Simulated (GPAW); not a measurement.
# TiC (Fm-3m) in GPAW: a series of runs

One crystal, TiC, is run at these levels: r2SCAN, PBEsol; tasks: equation of state, single point.

All numbers are computed with GPAW 26.7.0; they aren't measurements. Logs are shortened: lines on timing, memory, paths and dates and some standing lists are left out, and cuts for length are marked. The log counts tension as positive stress, the text compression.

## 1. The crystal as given

It takes space group Fm-3m (No. 225, cubic). Conventional cell: a = 4.331 Å, b = 4.331 Å, c = 4.331 Å, α = 90.00°, β = 90.00°, γ = 90.00°. Around Ti (site symmetry m-3m) lie 6 C at 2.17 Å. C (site symmetry m-3m) has 6 Ti at 2.17 Å as nearest neighbours.

The cell is a database's computed one.

## 2. Equation of state, r2SCAN

run.py

```python
from ase import Atoms
from ase.eos import EquationOfState
from ase.io import Trajectory
from ase.units import GPa
from gpaw import GPAW, PW

atoms = Atoms(['Ti', 'C'],
              cell=[[0.0, 2.1657188437, 2.1657188437],
                    [2.1657188437, 0.0, 2.1657188437],
                    [2.1657188437, 2.1657188437, 0.0]],
              scaled_positions=[[0.0, 0.0, 0.0],
                                [0.5, 0.5, 0.5]],
              pbc=True)

traj = Trajectory('eos.traj', 'w')
volumes, energies = [], []
for x in [0.94, 0.96, 0.98, 1.0, 1.02, 1.04, 1.06]:
    a = atoms.copy()
    a.set_cell(atoms.cell * x**(1 / 3), scale_atoms=True)
    calc = GPAW(mode=PW(800),
                xc='MGGA_X_R2SCAN+MGGA_C_R2SCAN',
                kpts={'size': (11, 11, 11), 'gamma': True},
                occupations={'name': 'fermi-dirac', 'width': 0.05},
                nbands=18,
                convergence={'density': 1e-05, 'energy': 1e-05},
                maxiter=150,
                txt=f'eos-{x:.2f}.txt')
    a.calc = calc
    energies.append(a.get_potential_energy(force_consistent=True))
    volumes.append(a.get_volume())
    p = -a.get_stress()[:3].mean() / GPa
    calc.write(f'eos-{x:.2f}.gpw')
    traj.write(a)
    print(f'{x:.2f} {volumes[-1]:10.4f} A^3 {energies[-1]:14.6f} eV {p:9.3f} GPa', flush=True)

v0, e0, B = EquationOfState(volumes, energies, eos='birchmurnaghan').fit()
print(f'V0 = {v0:.4f} A^3, E0 = {e0:.6f} eV, B0 = {B / GPa:.2f} GPa')
```

Potentials or basis: GPAW PAW data sets (gpaw-data 1.2.1), pw.

Started as:

```console
$ OMP_NUM_THREADS=1 python run.py
```

What it wrote:

```text
__  _  _
 | _ |_)|_||  |
 |__||  | ||/\| - 26.7.0

Input parameters:
  mode=PW(ecut=800.0),
  convergence={'density': 1e-05, 'energy': 1e-05},
  kpts=MonkhorstPack(size=(11, 11, 11), gamma=True),
  maxiter=150,
  nbands=18,
  occupations=Occupations(name='fermi-dirac', width=0.05),
  xc=XC(name='MGGA_X_R2SCAN+MGGA_C_R2SCAN')

Diagonalizing LCAO Hamiltonian
Converting LCAO to pw mode

              C

       Ti

Atoms  # Å, Bohr magnetons
|   | symbol |        x |        y |        z |    initial magnetic moments |
|---|--------|----------|----------|----------|-----------------------------|
| 0 |     Ti | 0.000000 | 0.000000 | 0.000000 | ( 0.0000,  0.0000,  0.0000) |
| 1 |      C | 2.136449 | 2.136449 | 2.136449 | ( 0.0000,  0.0000,  0.0000) |

Unit cell  # Å
| periodic |        x |        y |        z |  lengths |    angles |
|----------|----------|----------|----------|----------|-----------|
|      yes | 0.000000 | 2.136449 | 2.136449 | 3.021395 | 60.000000 |
|      yes | 2.136449 | 0.000000 | 2.136449 | 3.021395 | 60.000000 |
|      yes | 2.136449 | 2.136449 | 0.000000 | 3.021395 | 60.000000 |

Number of symmetries: 48
Symmetry operations  # r_c * U_cc + t_c -> r_c
|    | kind |            matrix            |
|----|------|------------------------------|
|  0 |  σ   |  1, 0, 0,  1, 0,-1,  1,-1, 0 |
|  1 |  C2  |  1, 0, 0,  1,-1, 0,  1, 0,-1 |
|  2 |  E   |  1, 0, 0,  0, 1, 0,  0, 0, 1 |
|  3 |  σ   |  1, 0, 0,  0, 0, 1,  0, 1, 0 |
|  4 |  C4  |  1, 0,-1,  1, 0, 0,  1,-1, 0 |
|  5 |  S6  |  1, 0,-1,  1,-1, 0,  1, 0, 0 |
|  6 |  σ   |  1, 0,-1,  0, 1,-1,  0, 0,-1 |
|  7 |  C3  |  1, 0,-1,  0, 0,-1,  0, 1,-1 |
|  8 |  S6  |  1,-1, 0,  1, 0, 0,  1, 0,-1 |
|  9 |  C4  |  1,-1, 0,  1, 0,-1,  1, 0, 0 |
| 10 |  C3  |  1,-1, 0,  0,-1, 1,  0,-1, 0 |
| 11 |  σ   |  1,-1, 0,  0,-1, 0,  0,-1, 1 |
| 12 |  σ   |  0, 1, 0,  1, 0, 0,  0, 0, 1 |
| 13 |  C4  |  0, 1, 0,  0, 1,-1, -1, 1, 0 |
| 14 |  C3  |  0, 1, 0,  0, 0, 1,  1, 0, 0 |
| 15 |  S6  |  0, 1, 0, -1, 1, 0,  0, 1,-1 |
| 16 |  C2  |  0, 1,-1,  1, 0,-1,  0, 0,-1 |
| 17 |  σ   |  0, 1,-1,  0, 1, 0, -1, 1, 0 |
| 18 |  S4  |  0, 1,-1,  0, 0,-1,  1, 0,-1 |
| 19 |  C4  |  0, 1,-1, -1, 1, 0,  0, 1, 0 |
| 20 |  C3  |  0, 0, 1,  1, 0, 0,  0, 1, 0 |
| 21 |  σ   |  0, 0, 1,  0, 1, 0,  1, 0, 0 |
| 22 |  S6  |  0, 0, 1,  0,-1, 1, -1, 0, 1 |
| 23 |  C4  |  0, 0, 1, -1, 0, 1,  0,-1, 1 |
| 24 |  S4  |  0, 0,-1,  1, 0,-1,  0, 1,-1 |
| 25 |  C3  |  0, 0,-1,  0, 1,-1,  1, 0,-1 |
| 26 |  C2  |  0, 0,-1,  0,-1, 0, -1, 0, 0 |
| 27 |  S6  |  0, 0,-1, -1, 0, 0,  0,-1, 0 |
| 28 |  S4  |  0,-1, 1,  1,-1, 0,  0,-1, 0 |
| 29 |  C4  |  0,-1, 1,  0, 0, 1, -1, 0, 1 |
| 30 |  C2  |  0,-1, 1,  0,-1, 0,  1,-1, 0 |
| 31 |  σ   |  0,-1, 1, -1, 0, 1,  0, 0, 1 |
| 32 |  C3  |  0,-1, 0,  1,-1, 0,  0,-1, 1 |
| 33 |  S6  |  0,-1, 0,  0, 0,-1, -1, 0, 0 |
| 34 |  S4  |  0,-1, 0,  0,-1, 1,  1,-1, 0 |
| 35 |  C2  |  0,-1, 0, -1, 0, 0,  0, 0,-1 |
| 36 |  C2  | -1, 1, 0,  0, 1, 0,  0, 1,-1 |
| 37 |  S6  | -1, 1, 0,  0, 1,-1,  0, 1, 0 |
| 38 |  S4  | -1, 1, 0, -1, 0, 1, -1, 0, 0 |
| 39 |  C3  | -1, 1, 0, -1, 0, 0, -1, 0, 1 |
| 40 |  S6  | -1, 0, 1,  0, 0, 1,  0,-1, 1 |
| 41 |  C2  | -1, 0, 1,  0,-1, 1,  0, 0, 1 |
| 42 |  C3  | -1, 0, 1, -1, 1, 0, -1, 0, 0 |
| 43 |  S4  | -1, 0, 1, -1, 0, 0, -1, 1, 0 |
| 44 |  C2  | -1, 0, 0,  0, 0,-1,  0,-1, 0 |
| 45 |  i   | -1, 0, 0,  0,-1, 0,  0, 0,-1 |
| 46 |  σ   | -1, 0, 0, -1, 1, 0, -1, 0, 1 |
| 47 |  C2  | -1, 0, 0, -1, 0, 1, -1, 1, 0 |

BZ-sampling:
  Number of BZ points: 1331
  Number of IBZ points: 56

  Monkhorst-Pack size: [11, 11, 11]
  Monkhorst-Pack shift: [0, 0, 0]

K-points  # in reciprocal-cell coordinates
|     |                                coordinates |     weight |
|-----|--------------------------------------------|------------|
|   0 | (  0.00000000,   0.00000000,   0.00000000) | 0.00075131 |
|   1 | (  0.09090909,   0.09090909,   0.00000000) | 0.00450789 |
|   2 | (  0.09090909,   0.09090909,   0.09090909) | 0.00601052 |
|   3 | (  0.18181818,   0.09090909,   0.09090909) | 0.00901578 |
|   4 | (  0.18181818,   0.18181818,   0.00000000) | 0.00450789 |
|   5 | (  0.18181818,   0.18181818,   0.09090909) | 0.01803156 |
|   6 | (  0.18181818,   0.18181818,   0.18181818) | 0.00601052 |
|   7 | (  0.27272727,   0.18181818,   0.09090909) | 0.01803156 |
|   8 | (  0.27272727,   0.18181818,   0.18181818) | 0.01803156 |
|   9 | (  0.27272727,   0.27272727,   0.00000000) | 0.00450789 |
| ... |                                            |            |
|  55 | (  0.45454545,   0.45454545,   0.45454545) | 0.00601052 |

Plane wave coefficients: 1015
Cutoff: 800.0 eV

Spin-components: 1 (collinear spins)
Bands:           18
Projectors:      11
Spin-degeneracy: 2
Datatype:        complex128

Parallelization:
  kpt:    1
  domain: 1
  band:   1

Density:
  Valence electrons: 16.0
  Components: 1
  Grid points: [20 20 20]
  Charge: 0.0  # |e|

Potential:
  Grid points: [20 20 20]

species:
  Ti:
    name:    Titanium
    Z:       22.0
    valence: 12
    core:    10
    charge:  0.0  # [|e|]
    compensation charges:
      type: gauss
      rc: 0.38  # [Å]
      lmax: 2
    cutoffs:
      filter: 2.23  # [Å]
      core: 1.02  # [Å]
    projectors
    | kind |    occ | energy [eV] | rcut [Å] |
    |------|--------|-------------|----------|
    |   3s |  2.000 |     -62.623 |    1.270 |
    |   4s |  2.000 |      -4.466 |    1.270 |
    |   3p |  6.000 |     -38.862 |    1.058 |
    |   4p |  0.000 |      -1.466 |    1.058 |
    |   3d |  2.000 |      -4.258 |    1.058 |
    |    d |        |      22.953 |    1.058 |

    Using partial waves for Ti as LCAO basis

  C:
    name:    Carbon
    Z:       6.0
    valence: 4
    core:    2
    charge:  0.0  # [|e|]
    compensation charges:
      type: gauss
      rc: 0.20  # [Å]
      lmax: 2
    cutoffs:
      filter: 1.14  # [Å]
      core: 1.14  # [Å]
    projectors
    | kind |    occ | energy [eV] | rcut [Å] |
    |------|--------|-------------|----------|
    |   2s |  2.000 |     -13.751 |    0.635 |
    |   2p |  2.000 |      -5.284 |    0.635 |
    |    s |        |      13.461 |    0.635 |
    |    p |        |      21.927 |    0.635 |
    |    d |        |       0.000 |    0.635 |

    Using partial waves for C as LCAO basis

Reference energy: -24251.642397  # eV

eigensolver:
  PPCG
  Converge bands: occupied
  niter=2

density mixing:
  MSR1-Mixer
  Pratt-step length: 0.05
  Maximum mixing coefficient: 0.75
  Old densities: 10
  SVD Regularization: 0.005
  Good broyden scale: 1.0
  Trust region scale: 1.0
  Backstep threshold: 4.0
  History deletion threshold: 6.0
  Fourier metric: weight=20.0, sigma=0.015

occupation numbers:
  Fermi-Dirac:
    width: 0.0500  # eV

poisson solver:
  ecut: 6400.0  # eV

xc functional:
  name: MGGA_X_R2SCAN+MGGA_C_R2SCAN with 2 nearest neighbor stencil

convergence criteria:
- Maximum integral of absolute [dens]ity change: 1e-05 electrons / valence electron
- Maximum [total energy] change in last 3 cyles: 1e-05 eV / valence electron
- Maximum integral of absolute [eigenst]ate change: 4e-08 eV^2 / valence electron
maximum number of iterations: 150

SCF iterations
|iter     | |      energy | eigst |  dens |
|---------|-|-------------|-------|-------|
|iter:   1| |  -29.791917 | -0.19 |       |
|iter:   2| |  -24.709292 | -1.41 | -0.82 |
|iter:   3| |  -24.667885 | -0.72 | -0.86 |
|iter:   4| |  -23.271946 | -1.38 | -0.94 |
|iter:   5| |  -23.272672 | -2.54 | -1.74 |
|iter:   6| |  -23.278393 | -3.51 | -2.16 |
|iter:   7| |  -23.277073 | -4.07 | -2.46 |
|iter:   8| |  -23.277111 | -5.08 | -3.25 |
|iter:   9| |  -23.277116c| -6.06 | -3.85 |
|iter:  10| |  -23.277116c| -8.31c| -4.42 |
|iter:  11| |  -23.277116c| -7.55c| -5.24c|

Converged in 11 steps
Energy contributions relative to reference atoms: (reference = -24251.642397)

Energy contributions:
  Kinetic:          19.438673
  Coulomb:         -19.520684
  Zero:             -0.078074
  External:          0.000000
  Xc:              -23.115916
  Entropy:          -0.002229
  Spinorbit:         0.000000
  ----------------------------
  Free energy:     -23.278231
  Extrapolated:    -23.277116

dipole moment: (-13.659605, -13.659605, -13.659605)  # |e|*Ang

Fermi level: 10.861
Eigenvalues  # (at kpt = [0.000, 0.000, 0.000])
| band index |      eig [eV] | occ [0-2] |
|------------|---------------|-----------|
|          0 |       -48.075 |     2.000 |
|          1 |       -23.036 |     2.000 |
|          2 |       -23.036 |     2.000 |
|          3 |       -23.036 |     2.000 |
|          4 |        -2.630 |     2.000 |
|          5 |        11.659 |     0.000 |
|          6 |        11.659 |     0.000 |
|          7 |        11.659 |     0.000 |
|          8 |        12.504 |     0.000 |
|          9 |        12.504 |     0.000 |
|         10 |        12.504 |     0.000 |
|         11 |        12.611 |     0.000 |
|         12 |        12.611 |     0.000 |
|        ... |               |           |
|         17 |        31.901 |     0.000 |

No gap
No difference between direct/indirect transitions

Stress tensor  # eV/Ang^3
|         x |         y |         z |
|-----------|-----------|-----------|
| -0.075205 |  0.000000 |  0.000000 |
|  0.000000 | -0.075205 | -0.000000 |
|  0.000000 | -0.000000 | -0.075205 |

# Writing to eos-0.96.gpw (mode='')
```

It took 6 min on 1 thread of Arm Neoverse V2, shared host; peak memory 0.72 GiB.

Results:

```
Equilibrium volume : 10.19 Å³/atom (rough: see the caveat)
Bulk modulus       : 262 GPa (rough)
```

Energy against volume, from the lowest point:
| volume (Å³/atom) | energy (meV/atom) |
| --- | --- |
| 9.548 | 36.87 |
| 9.752 | 16.59 |
| 9.955 | 4.57 |
| 10.158 | 0.00 |
| 10.361 | 2.06 |
| 10.564 | 10.33 |
| 10.767 | 24.11 |

Caveat: the PAW data sets were made with another functional, which shifts forces and pressure a little.

## 3. Single point, PBEsol, 8.99 Å³/atom

run.py

```python
from ase import Atoms
from ase.dft.bandgap import bandgap
from ase.io import write
from ase.units import GPa
from gpaw import GPAW, PW, setup_paths

setup_paths.insert(0, '.')

atoms = Atoms(['Ti', 'C'],
              cell=[[0.0, 2.07909009, 2.07909009],
                    [2.07909009, 0.0, 2.07909009],
                    [2.07909009, 2.07909009, 0.0]],
              scaled_positions=[[0.0, 0.0, 0.0],
                                [0.5, 0.5, 0.5]],
              pbc=True)

calc = GPAW(mode=PW(800),
            xc='PBEsol',
            kpts={'size': (11, 11, 11), 'gamma': True},
            occupations={'name': 'fermi-dirac', 'width': 0.05},
            nbands=18,
            convergence={'density': 1e-05, 'energy': 1e-05},
            maxiter=150,
            txt='gpaw.txt')
atoms.calc = calc
energy = atoms.get_potential_energy()
forces = atoms.get_forces()
stress = atoms.get_stress()
calc.write('gs.gpw')
write('result.traj', atoms)
print(f'Energy: {energy:.6f} eV')
print('Forces (eV/A):')
print(forces.round(4))
print('Stress (GPa):', (stress / GPa).round(3))
print('Fermi level:', round(calc.get_fermi_level(), 4), 'eV')
print(f'Gap: {bandgap(calc)[0]:.4f} eV, direct: {bandgap(calc, direct=True)[0]:.4f} eV')
```

Potentials or basis: PAW data sets generated in the run's folder for this functional, pw.

Started as:

```console
$ gpaw-setup -f PBEsol C Ti
$ OMP_NUM_THREADS=1 python run.py
```

It took 15 s on 1 thread of Arm Neoverse V2, shared host; peak memory 0.16 GiB.

Results (log left out):

| Item | Value |
| --- | --- |
| Free energy | -18.4646 eV |
| Pressure | 32.7 GPa |
| Band gap on the k mesh | none (metal or under the smearing width) |

Caveat: the density grid can change from cell to cell, which puts small steps into energies and stress.

## 4. Single point, PBEsol, 9.56 Å³/atom

Edit run.py of step 3 so:

```diff
@@ -9,5 +9,5 @@
 atoms = Atoms(['Ti', 'C'],
-              cell=[[0.0, 2.07909009, 2.07909009],
-                    [2.07909009, 0.0, 2.07909009],
-                    [2.07909009, 2.07909009, 0.0]],
+              cell=[[0.0, 2.1224044668, 2.1224044668],
+                    [2.1224044668, 0.0, 2.1224044668],
+                    [2.1224044668, 2.1224044668, 0.0]],
               scaled_positions=[[0.0, 0.0, 0.0],
```

Started as:

```console
$ gpaw-setup -f PBEsol C Ti
$ OMP_NUM_THREADS=1 python run.py
```

Run time: 15 s. Hardware: 1 thread of Arm Neoverse V2, shared host; peak memory 0.16 GiB.

Results (log left out):

```
Free energy            : -18.6217 eV
Pressure               : 11.0 GPa
Band gap on the k mesh : none (metal or under the smearing width)
```

Caveat: the density grid can change from cell to cell, which puts small steps into energies and stress.

## 5. For comparison

An earlier run on the cell as given: functional PBEsol; potentials or basis PAW data sets generated in the run's folder for this functional; cutoff 800 eV; basis pw; k mesh 11 × 11 × 11; occupations fermi-dirac, width 0.05 eV; no spin polarisation.

- Pressure: -5.9 GPa
- Band gap on the k mesh: none (metal or under the smearing width)
